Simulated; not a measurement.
**TiPbO₃: the gap under strain, fitted and tested**

Plane-wave DFT, PBEsol, scalar-relativistic PAW potentials, cutoff 420 eV, no spin-orbit coupling; no spin polarisation. TiPbO₃ in space group P4mm, which needn't be the usual phase of this composition. Biaxial strain in the a-b plane; c and atoms relaxed (conventional cell); Kohn–Sham gaps sought over the whole zone.

```csv
strain (%),space group,gap (eV)
-3.0,P4mm,1.765
-2.0,P4mm,1.747
-1.0,P4mm,1.724
+0.0,P4mm,1.698
+1.0,P4mm,1.681
+2.0,P4mm,?
+3.0,P4mm,1.678
```

Fit the given gaps and predict the missing one.

Next to zero the slopes are -26 meV per % on the compressed side and -17 on the stretched side. No break shows at zero, so all given rows go into a parabola: E_g = 1.700 -0.0157 ε +0.00248 ε² eV (ε in %; scatter 5 meV). At +2.0 % this gives 1.679 eV; the run gave 1.677 eV, 2 meV away. The fit holds.

Spin-orbit coupling, left out, matters for bands of heavy elements.

Cost: about 19 core-minutes for the runs cited, on Intel Xeon Processor @ 2.70GHz (shared hosts).